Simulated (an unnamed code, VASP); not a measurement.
**Al36N35 (V_N): VASP beside the unnamed code**

One calculation is typed for both programs; each brings its own data sets. How far apart do they land? The cell is taken from a series of runs on this material, whose earlier steps may have relaxed, scaled, displaced or heated it; both programs get it as it stands.

Method: plane waves, with VASP 6.6.1 beside it; r2SCAN, in the unnamed code.

**1. Set-up**

The cell holds 71 atoms: 36 Al and 35 N. Its edges and angles: a = 9.180 Å, b = 9.180 Å, c = 9.807 Å, α = 90.0°, β = 90.0°, γ = 120.0°. It derives from AlN (AlN (P6_3mc)). Nearest the centre at fractional (0.556, 0.444, 0.440): Al18 at 1.72 Å, Al14 at 1.74 Å, Al30 at 1.74 Å, Al17 at 1.80 Å, N53 at 2.97 Å, Al19 at 2.98 Å, N49 at 3.02 Å, N64 at 3.02 Å. The cell carries charge −1.

Structure file:

```cif
data_structure
_symmetry_space_group_name_H-M 'P 1'
_symmetry_Int_Tables_number 1
_cell_length_a 9.1798
_cell_length_b 9.1798
_cell_length_c 9.8071
_cell_angle_alpha 90.000
_cell_angle_beta 90.000
_cell_angle_gamma 120.000
_cell_volume 715.71
loop_
_atom_site_label
_atom_site_type_symbol
_atom_site_fract_x
_atom_site_fract_y
_atom_site_fract_z
_atom_site_occupancy
Al1 Al 0.22373 0.11076 0.24983 1
Al2 Al 0.11386 0.22370 0.49956 1
Al3 Al 0.22320 0.11133 0.74852 1
Al4 Al 0.11182 0.22176 0.00044 1
Al5 Al 0.22555 0.44402 0.25193 1
Al6 Al 0.11141 0.55580 0.50001 1
Al7 Al 0.22193 0.44473 0.75117 1
Al8 Al 0.11168 0.55492 0.00114 1
Al9 Al 0.22332 0.77745 0.25041 1
Al10 Al 0.11244 0.88835 0.50016 1
Al11 Al 0.22312 0.77756 0.75009 1
Al12 Al 0.11203 0.88870 0.99920 1
Al13 Al 0.55572 0.11160 0.25109 1
Al14 Al 0.44294 0.23630 0.49501 1
Al15 Al 0.55599 0.11140 0.74833 1
Al16 Al 0.44565 0.22233 0.99663 1
Al17 Al 0.56101 0.44018 0.25696 1
Al18 Al 0.45518 0.54599 0.50362 1
Al19 Al 0.55513 0.44545 0.74383 1
Al20 Al 0.44670 0.55400 0.00031 1
Al21 Al 0.55676 0.77527 0.25189 1
Al22 Al 0.44491 0.88930 0.50009 1
Al23 Al 0.55595 0.77867 0.75122 1
Al24 Al 0.44579 0.88904 0.00114 1
Al25 Al 0.88970 0.11103 0.25127 1
Al26 Al 0.77666 0.22410 0.49952 1
Al27 Al 0.88947 0.11117 0.74936 1
Al28 Al 0.77854 0.22218 0.00000 1
Al29 Al 0.88918 0.44502 0.25105 1
Al30 Al 0.76403 0.55782 0.49473 1
Al31 Al 0.88922 0.44469 0.74822 1
Al32 Al 0.77844 0.55509 0.99648 1
Al33 Al 0.89003 0.77702 0.24981 1
Al34 Al 0.77700 0.88680 0.49952 1
Al35 Al 0.88927 0.77739 0.74840 1
Al36 Al 0.77900 0.88888 0.00042 1
N37 N 0.21787 0.10688 0.43951 1
N38 N 0.11191 0.22149 0.19098 1
N39 N 0.22214 0.11092 0.93930 1
N40 N 0.11168 0.22237 0.69098 1
N41 N 0.22518 0.44676 0.44175 1
N42 N 0.11293 0.55441 0.19190 1
N43 N 0.22274 0.44416 0.94259 1
N44 N 0.11155 0.55549 0.69091 1
N45 N 0.22297 0.77780 0.44081 1
N46 N 0.11267 0.88815 0.18936 1
N47 N 0.22332 0.77742 0.94106 1
N48 N 0.11220 0.88847 0.69101 1
N49 N 0.55343 0.11430 0.44200 1
N50 N 0.44422 0.21876 0.18579 1
N51 N 0.55683 0.11049 0.93950 1
N52 N 0.44474 0.22071 0.69010 1
N53 N 0.44828 0.55249 0.19265 1
N54 N 0.55660 0.44411 0.93712 1
N55 N 0.44235 0.55823 0.69655 1
N56 N 0.55399 0.77585 0.44166 1
N57 N 0.44633 0.88788 0.19184 1
N58 N 0.55657 0.77799 0.94263 1
N59 N 0.44524 0.88909 0.69098 1
N60 N 0.88838 0.11240 0.44184 1
N61 N 0.77872 0.22196 0.19099 1
N62 N 0.88953 0.11118 0.94064 1
N63 N 0.77862 0.22206 0.69040 1
N64 N 0.88640 0.44730 0.44189 1
N65 N 0.78226 0.55663 0.18557 1
N66 N 0.89027 0.44387 0.93941 1
N67 N 0.77977 0.55581 0.68998 1
N68 N 0.89408 0.78307 0.43945 1
N69 N 0.77930 0.88884 0.19096 1
N70 N 0.88985 0.77861 0.93920 1
N71 N 0.77825 0.88895 0.69095 1
```

**2. The unnamed code: single point, r2SCAN**

The unnamed code runs on its PAW soft_1 files.

A single point takes one fixed geometry, so differences don't come from the geometry; what else differs is listed under the comparison.

input.yaml reads:

```yaml
crystal:
  checkpoint: "../qm1_M2.relax.run"
  host: checkpoint
total_charge: -1
basis:
  ecutwfc: 500
  xc_grid: 2
hamiltonian:
  xc: r2scan
  pseudopotentials: { kind: paw, paw: { folder: soft_1 } }
kpoints:
  mp_grid: { grid: [2, 2, 2], shift: [0.5, 0.5, 0.5] }
magnetization:
  spin_polarized: true
  initial_magnetization: 2
  spin_locking: { lock_magnetization: hard }
scf:
  occupations: { method: fermi_dirac, width: 0.01 }
  max_iter: 100
output:
  forces: true
  eigenvalues: true
  charged_corrections:
    epsilon: [4.49, 4.49, 4.72]
    static_epsilon: [8.15, 8.15, 9.65]
    defect_position: [0.555556, 0.444444, 0.440398]
  eigenstates: { localisation: true }
  populations: true
  efg: {}
  band_densities: [{ bands: [v1, v1] }, { bands: [c1, c1] }]
  write_density: true
  write_potential: true
  volumetric_format: npy
checkpoint:
  read: "../qm1_M2.relax.run"
  write: "../qm1_M2.point.run"
  compress: false
  write_wavefunctions: false
  write_every: 100000
```

The run is started by

```
> dft run input.yaml --threads 4 --pin off --max-ram 7536MiB --backend cpu --events-out ev --progress --plain --runs-dir out
```

Numbers of over 12 decimals in the logs are rounded to 6 here.

The log of the run:

```text
Warning: This run holds its total moment fixed (magnetization.spin_locking.lock_magnetization: hard) and mixes its density by anderson or broyden (scf.mixing.algorithm, typed or taken by auto). Slabs with a fixed moment have converged under broyden above another state at the same moment, at the default mixing steps and at smaller ones, and under scf.lower_state_search: standard, light or off a state that such a mixer [...]
crystal.checkpoint: the structure is that of <dir>, a `relax` run, at its step 21: its result, under r2scan at a charge of -1 e; 71 atoms read, 0 with a starting moment; crystal.structure_sha256 for this input is
Engine: dft, aarch64-unknown-linux-gnu
Pseudopotentials: kind: paw
Pseudopotential: Al, paw, valence charge 3, recommended cutoff 500 eV (meta_gga), soft_1/Al.paw
Pseudopotential: N, paw, valence charge 5, recommended cutoff 500 eV (meta_gga), soft_1/N.paw
Functional definition: r2SCAN
  parameter k0 = 0.174
  parameter k1 = 0.065
  parameter a1 = 4.9479
  exchange = r2scan_x(k0 = k0, k1 = k1, a1 = a1)
  correlation = r2scan_c
Crystal: 71 atoms, lattice volume = 715.709 Å³
Basis set: ecut = 500 eV, 18143 PW (Γ), exchange–correlation on 144×144×144 points (8 copies of the dense FFT grid, shifted against one another)
Bands: 214, of which v1, the nominal top of the filled ones, is band 142 counted from 1 (141 counted from 0)
Symmetry: 1 space group operations
Space group: P1 (ITA 1), of the structure as read, at distance tolerance 8.9e-5 Å
Magnetic group: BNS 1.1 (UNI 1), of the structure as read, at distance tolerance 8.9e-5 Å
k-points: 4 of 8 (time reversal used)
Non-local potential: Al, projectors of the file, l = 0: 2, l = 1: 2, l = 2: 1
Non-local potential: N, projectors of the file, l = 0: 2, l = 1: 2, l = 2: 1
PAW form: soft (Blöchl's): semilocal exchange-correlation on the pseudo side does not see the compensation charge
PAW frozen core: Al, regenerated for the run's functional (the file was generated under x = pbe(κ = 0.804, μ = 0.219515), c = pbe(β = 0.066725))
PAW frozen core: N, regenerated for the run's functional (the file was generated under x = pbe(κ = 0.804, μ = 0.219515), c = pbe(β = 0.066725))
PAW one-centre angular grid: Al, 302 points (default); XC on 160 Gauss nodes
PAW one-centre angular grid: N, 302 points (default); XC on 160 Gauss nodes
Initial density: read from a saved state, or passed on in memory by an earlier SCF of this step, an earlier step, the calling program or the single point that the run made first
Stability of the state it starts from, as read at its close in the collinear treatment: not read, because the mixer in use, unlike msr1, does not test its closes by its own steps (another_mixer); its run was given moments
Starting moments: Σ|m| = 2 μB on 71 of 71 sites; this step starts from the density that it was given
Initial wavefunctions: pseudopotential atomic-orbital guess — the wavefunctions supplied were not used: k-point sampling differs
Functional: x = r2scan, c = r2scan; τ floored in thin density (d = 2e-4 eV/Å³)
iter 1 solved again at ethr=5.12e-6 eV; its pass at ethr=3.10e-3 eV (dr2=1.45e-2 eV) is discarded
SCF iter   1: F=—  HF=-33021.863272 eV  |F-HF|=—  |Δ(HF+E_count)|=         —  Δρ=9.36e-4 (↑9.36e-4 ↓8.29e-4)  dr2=1.27e-2  dr2_τ=2.94e-4  dr2_m=9.55e-4  M=2.000 μB ∫|m|=2.166 μB  β_m=1.20  ethr=5.12e-6  ⟨swp⟩=10.0  Hψ=12672  notcnv=0
preconditioner: auto → Resta (q_TF=auto, 2.339 Å⁻¹)  ε∞=3.6  [insulator: Δε(μ)=0.936 eV  Ē_g=14.384 eV  σ=0.010 eV  W_gap=1.00  n_scr=144 (ndim 8)  ℏωp=23.4 eV  f_vac=0.000  D(μ)=0.00/eV (n_scr^D=0)  ε∞_Penn≈3.6]
spin=Collinear: Resta preconditioning applied to the charge; magnetization (m = ρ↑ − ρ↓) channel mixes plain (no charge-response kernel on spin).
SCF iter   2: F=—  HF=-33021.864609 eV  |F-HF|=—  |Δ(HF+E_count)|=   1.34e-3  Δρ=5.40e-4 (↑5.40e-4 ↓5.21e-4)  dr2=4.79e-3  dr2_τ=4.20e-5  dr2_m=3.74e-5  M=2.000 μB ∫|m|=2.167 μB  β_m=1.20  ethr=4.49e-6  ⟨swp⟩=3.0  Hψ=3309  notcnv=0  κ⁻¹=1.0e0(r=1)
SCF iter   3: F=—  HF=-33021.865037 eV  |F-HF|=—  |Δ(HF+E_count)|=   4.28e-4  Δρ=2.81e-4 (↑2.71e-4 ↓2.81e-4)  dr2=1.10e-3  dr2_τ=8.25e-6  dr2_m=5.51e-6  M=2.000 μB ∫|m|=2.169 μB  β_m=1.20  ethr=1.69e-6  ⟨swp⟩=2.0  Hψ=2937  notcnv=0  κ⁻¹=8.3e-2(r=2)
[...]
k-point 1 ↑: bands = [... 138 lower, 6.9395, 7.0271, 7.2655, 10.6560, 10.7496, 12.0430, 13.0926, 13.4157, ... 68 higher]
  k-point 2 ↑: bands = [... 138 lower, 6.9996, 7.0085, 7.1799, 10.7313, 11.0357, 11.9781, 13.1610, 13.2256, ... 68 higher]
  k-point 3 ↓: bands = [... 138 lower, 7.0239, 7.0674, 7.6007, 12.0634, 12.3013, 12.6801, 13.3416, 13.4308, ... 68 higher]
--- Löwdin populations: 71 sites ---
  site symbol       q [e]    m [muB]
     0     Al      1.8560     0.0007
     1     Al      1.8641     0.0058
     2      N      6.0940     0.0577
     3      N      6.0926     0.0013
     4     Al      1.8547     0.0023
     5     Al      1.8552     0.0006
     6      N      6.0922     0.0033
     7      N      6.0914     0.0018
     8     Al      1.8622     0.0044
     9     Al      1.8574     0.0098
    10      N      6.0795     0.0362
    11      N      6.0881     0.0008
    12     Al      1.8521     0.0069
    13     Al      1.8556     0.0012
    14      N      6.0917     0.0029
    15      N      6.0946     0.0019
    16     Al      1.8549     0.0002
    17     Al      1.8530     0.0147
    18      N      6.0970     0.0005
    19      N      6.0909     0.0009
    20     Al      1.8524     0.0013
    21     Al      1.8548     0.0010
    22      N      6.0909     0.0004
    23      N      6.0931     0.0008
[...]
63     Al      1.8561     0.0008
    64     Al      1.8642     0.0060
    65      N      6.0943     0.0589
    66      N      6.0926     0.0014
    67     Al      1.8548     0.0022
    68     Al      1.8551     0.0006
    69      N      6.0922     0.0033
    70      N      6.0913     0.0018
  spilling = 0.008866 (of n_electrons = 284.000000)
--- Band densities, each state counted as filled ---
  window                                       electrons  max residual (eV)  cut levels
  bands: [v1, v1]                    1.000000 + 1.000000             4.4e-4           0
  bands: [c1, c1]                    1.000000 + 1.000000             4.5e-4           0
```

The job ended after 3.3 min (4 threads of Arm Neoverse V1, shared host; peak memory 4.3 GiB).

Reading the cycles: dr2 is the Hartree energy of the density residual (eV), the measure of convergence; HF is the Harris–Foulkes estimate of the energy, which meets the free energy F at convergence.

**3. VASP: single point, r2SCAN**

The same cell, functional, mesh and smearing now go to VASP, with its own data sets.

Lines of VASP's logs that name or quote its potential files are left out.

INCAR reads:

```
SYSTEM = Al36N35
PREC = Accurate
ENCUT = 580
EDIFF = 1E-06
NELM = 200
ISMEAR = -1
SIGMA = 0.01
LREAL = Auto
ALGO = Normal
METAGGA = R2SCAN
LASPH = .TRUE.
NELECT = 284
NBANDS = 192
ISPIN = 2
MAGMOM = -0 -0 0 0 0 0 0 0 0 0.01 0 0 -0 0.04 0 0 0.05 0.04 0 0 0 0 0 0 0 0 0 0 -0 0.04 0 0 -0 -0 0 0 0.05 0 0 0 0.03 0 0 0 0 0 0 0 0.01 0.04 0 0.03 0.01 -0 0.05 0.03 0 0 0 0 0 0 0 0.01 0.05 0 0.03 0.05 0 0 0
LORBIT = 11
LWAVE = .FALSE.
LCHARG = .FALSE.
ISIF = 2
ISYM = 0
NUPDOWN = 2
GGA_COMPAT = .FALSE.
LMIXTAU = .TRUE.
KPAR = 4
```

POSCAR reads:

```
Al36N35
1.0
    9.1797720529      0.0000000847      0.0000000000
   -4.5898860998      7.9499157564      0.0000000000
    0.0000000000      0.0000000000      9.8071305533
Al N
36 35
Direct
    0.2237277198      0.1107554357      0.2498285048
    0.1138559491      0.2236954074      0.4995639342
    0.2232004967      0.1113343232      0.7485181700
    0.1118225449      0.2217567885      0.0004351202
    0.2255532904      0.4440214074      0.2519305326
    0.1114098197      0.5557956663      0.5000128053
    0.2219342790      0.4447299228      0.7511736673
    0.1116804303      0.5549188367      0.0011418836
    0.2233167351      0.7774501396      0.2504138303
    0.1124428168      0.8883502976      0.5001592566
    0.2231198308      0.7775591071      0.7500865853
    0.1120282481      0.8886962781      0.9992023560
    0.5557192223      0.1115986335      0.2510906532
    0.4429386693      0.2363028938      0.4950113438
    0.5559919845      0.1114044272      0.7483314432
    0.4456472811      0.2223339585      0.9966334018
    0.5610088896      0.4401764636      0.2569593488
    0.4551795146      0.5459865325      0.5036238259
    0.5551272722      0.4454500622      0.7438326954
    0.4466979520      0.5540022539      0.0003052467
    0.5567560158      0.7752688943      0.2518909908
    0.4449140962      0.8893037935      0.5000866860
    0.5559480914      0.7786719497      0.7512183464
    0.4457915044      0.8890446084      0.0011413152
    0.8897023545      0.1110261905      0.2512704351
    0.7766644165      0.2241045114      0.4995237047
    0.8894748804      0.1111727280      0.7493571824
    0.7785448348      0.2221847213      0.9999952302
    0.8891797810      0.4450215877      0.2510484562
    0.7640260911      0.5578229586      0.4947252992
    0.8892166479      0.4446942035      0.7482156192
    0.7784415064      0.5550871937      0.9964834622
    0.8900316261      0.7770175369      0.2498148398
    0.7770037544      0.8867998633      0.4995185632
    0.8892675333      0.7773888652      0.7483976864
    0.7789986184      0.8888805163      0.0004202945
    0.2178692043      0.1068768409      0.4395136512
    0.1119088774      0.2214879472      0.1909836184
    0.2221372896      0.1109233331      0.9393049705
    0.1116804461      0.2223673899      0.6909803865
    0.2251792426      0.4467566147      0.4417463033
    0.1129334062      0.5544085166      0.1919006126
    0.2227410117      0.4441580188      0.9425947017
    0.1115496849      0.5554856946      0.6909069349
    0.2229743750      0.7777997496      0.4408140550
    0.1126718288      0.8881506334      0.1893594183
    0.2233200137      0.7774158274      0.9410640101
    0.1121974588      0.8884664243      0.6910087301
    0.5534271566      0.1143020028      0.4420022646
    0.4442168777      0.2187594246      0.1857928619
    0.5568290884      0.1104862595      0.9394975868
    0.4447415685      0.2207054600      0.6900970301
    0.4482769431      0.5524941007      0.1926523771
    0.5566041926      0.4441065661      0.9371210469
    0.4423498473      0.5582342097      0.6965503950
    0.5539888807      0.7758487172      0.4416647266
    0.4463303982      0.8878758482      0.1918421844
    0.5565726463      0.7779870933      0.9426336640
    0.4452385396      0.8890901582      0.6909822057
    0.8883816652      0.1124045383      0.4418350600
    0.7787236944      0.2219562489      0.1909905575
    0.8895282748      0.1111811591      0.9406381870
    0.7786157587      0.2220570330      0.6904048964
    0.8864021758      0.4473001618      0.4418948140
    0.7822591493      0.5566329790      0.1855653896
    0.8902674432      0.4438695986      0.9394096910
    0.7797724206      0.5558070290      0.6899833678
    0.8940805903      0.7830749199      0.4394463997
    0.7793041538      0.8888396445      0.1909550050
    0.8898460208      0.7786117629      0.9392024396
    0.7782461646      0.8889527658      0.6909535258
```

KPOINTS reads:

```
Points of the shifted mesh
8
Reciprocal
 0.2500000000  0.2500000000  0.2500000000 1
 0.2500000000  0.2500000000  0.7500000000 1
 0.2500000000  0.7500000000  0.2500000000 1
 0.2500000000  0.7500000000  0.7500000000 1
 0.7500000000  0.2500000000  0.2500000000 1
 0.7500000000  0.2500000000  0.7500000000 1
 0.7500000000  0.7500000000  0.2500000000 1
 0.7500000000  0.7500000000  0.7500000000 1
```

PAW data sets: Al and N (PBE family, release 64).

The run is started by

```
> mpirun -np 8 vasp_std
```

The log of the run:

```text
[banner, memory and clock lines left out]
running    8 mpi-ranks, on    1 nodes
[...]
|                                                                             |
|           W    W    AA    RRRRR   N    N  II  N    N   GGGG   !!!           |
|           W    W   A  A   R    R  NN   N  II  NN   N  G    G  !!!           |
|           W    W  A    A  R    R  N N  N  II  N N  N  G       !!!           |
|           W WW W  AAAAAA  RRRRR   N  N N  II  N  N N  G  GGG   !            |
|           WW  WW  A    A  R   R   N   NN  II  N   NN  G    G                |
|           W    W  A    A  R    R  N    N  II  N    N   GGGG   !!!           |
|                                                                             |
|     For optimal performance we recommend to set                             |
|       NCORE = 2 up to number-of-cores-per-socket                            |
|     NCORE specifies how many cores store one orbital (NPAR=cpu/NCORE).      |
|     This setting can greatly improve the performance of VASP for DFT.       |
[...]
DAV:   5    -0.819892028074E+03   -0.43246E-01   -0.43193E-01  7456   0.154E+00BRMIX: very serious problems
 the old and the new charge density differ
 old charge density:   283.00000 new  284.00000
BRMIX: very serious problems
 the old and the new charge density differ
 old charge density:   283.00000 new  284.00000
BRMIX: very serious problems
 the old and the new charge density differ
 old charge density:   283.00000 new  284.00000
BRMIX: very serious problems
 the old and the new charge density differ
 old charge density:   283.00000 new  284.00000
    0.546E+01
DAV:   6    -0.690449177949E+03    0.12944E+03   -0.30271E+02  7040   0.344E+01    0.242E+01
DAV:   7    -0.665874518181E+03    0.24575E+02   -0.14005E+01  7024   0.105E+01    0.137E+01
DAV:   8    -0.690543728094E+03   -0.24669E+02   -0.11983E+01  6528   0.103E+01    0.816E+00
DAV:   9    -0.658104443299E+03    0.32439E+02   -0.10338E+01  6352   0.868E+00    0.172E+00
[...]
DAV:  23    -0.665187826409E+03   -0.22130E-05   -0.12820E-06  4456   0.366E-03    0.442E-03
DAV:  24    -0.665187827745E+03   -0.13362E-05   -0.89252E-07  3752   0.228E-03    0.288E-03
DAV:  25    -0.665187828204E+03   -0.45898E-06   -0.20923E-07  3640   0.133E-03
   1 F= -.66518783E+03 E0= -.66518783E+03  d E =-.264375E-12  mag=     2.0000
```

OUTCAR, selected parts (step 3):

```text
  FREE ENERGIE OF THE ION-ELECTRON SYSTEM (eV)
  ---------------------------------------------------
  free  energy   TOTEN  =      -665.1878282038 eV

  energy  without entropy=     -665.1878282038  energy(sigma->0) =     -665.18782820

 magnetization (x)
# of ion       s       p       d       tot
------------------------------------------
    1       -0.000  -0.001   0.000  -0.001
    2       -0.000  -0.001   0.000  -0.001
    3       -0.000   0.001   0.000   0.001
    4        0.000   0.000   0.000   0.000
    5       -0.000   0.000   0.000   0.000
    6        0.003   0.004   0.000   0.006
    7        0.001   0.002   0.000   0.003
    8        0.000   0.000   0.000   0.000
    9        0.000   0.000   0.000   0.000
   10        0.004   0.006   0.000   0.010
   11        0.000   0.000   0.000   0.000
   12        0.000   0.000   0.000   0.000
   13       -0.000  -0.000   0.000  -0.001
[...]
--------------------------------------------------
tot          0.221   0.534   0.000   0.756
```

The run ends at a pressure of 12.23 GPa, with forces up to 0.084 eV/Å.

**4. Differences**

Known differences besides the potentials themselves: VASP starts from the moments at which the unnamed code ended; VASP keeps PBE cores, the unnamed code makes them for the functional; the cutoff is 500 eV in the unnamed code and 580 eV in VASP (PREC = Accurate, projectors in real space); site moments are counted in spheres of each program's own size. Total energies have different zeros and are not compared.

Compared:

```
                             quantity  unnamed  VASP  difference
total moment, fixed by the input (μB)    2.00  2.00        0.00
                  moment on Al17 (μB)    0.05  0.09       -0.04
                  moment on Al14 (μB)    0.04  0.08       -0.04
                  moment on Al30 (μB)    0.04  0.08       -0.04
                  moment on Al18 (μB)    0.04  0.07       -0.03
```

Forces on 10 of the 71 atoms, those with the largest forces and the largest differences (eV/Å; atoms numbered as in POSCAR):

```
atom        unnamed x, y, z           VASP x, y, z
 Al1  0.032, -0.007, -0.053  0.033, -0.009, -0.062
 Al2  -0.050, 0.056, -0.010  -0.053, 0.053, -0.017
Al16  -0.026, 0.019, -0.025  -0.027, 0.020, -0.013
Al30    0.006, 0.056, 0.014    0.013, 0.057, 0.023
Al32  -0.028, 0.014, -0.025  -0.031, 0.015, -0.014
Al33  0.024, -0.018, -0.058  0.025, -0.019, -0.067
Al34  -0.076, 0.025, -0.009  -0.077, 0.028, -0.017
 N37   0.045, -0.075, 0.005  0.042, -0.070, -0.001
 N60   0.053, -0.035, 0.025   0.051, -0.034, 0.024
 N68   0.082, -0.015, 0.010   0.075, -0.016, 0.004
```

The forces differ by 3.5 meV/Å r.m.s., which is 11.8 % of the r.m.s. force of 0.030 eV/Å (both taken over all components). The cell carries a charge of -1 e against a uniform background, so its pressure also hangs on how the neutralising background is counted, and in a defect's cell a gap may be the spacing between its levels.

**5. What came out**

| Property | Result |
| --- | --- |
| difference in moment on Al17 (single point, r2SCAN) | -0.045 μB |

**Reading.** The difference in moment on Al17 is -0.045 μB (single point, r2SCAN). Such differences can come from data sets, numerical settings and the points named under the comparisons, not from the functional's error against experiment.

[Lines on the potential files, build, host, timing and source positions are cut from VASP's logs without a mark.]

[Logs are printed without paths, hosts, clocks, repeated set-up lines and the standing remarks that a program may print on its own settings, such as how far it seeks lower states.]

[Hosts, paths, dates, database ids (printed as entryN), source tags and the programs' standing remarks are cut or masked in the printed files.]

[VASP runs that did not converge can be left out without a line of their own.]
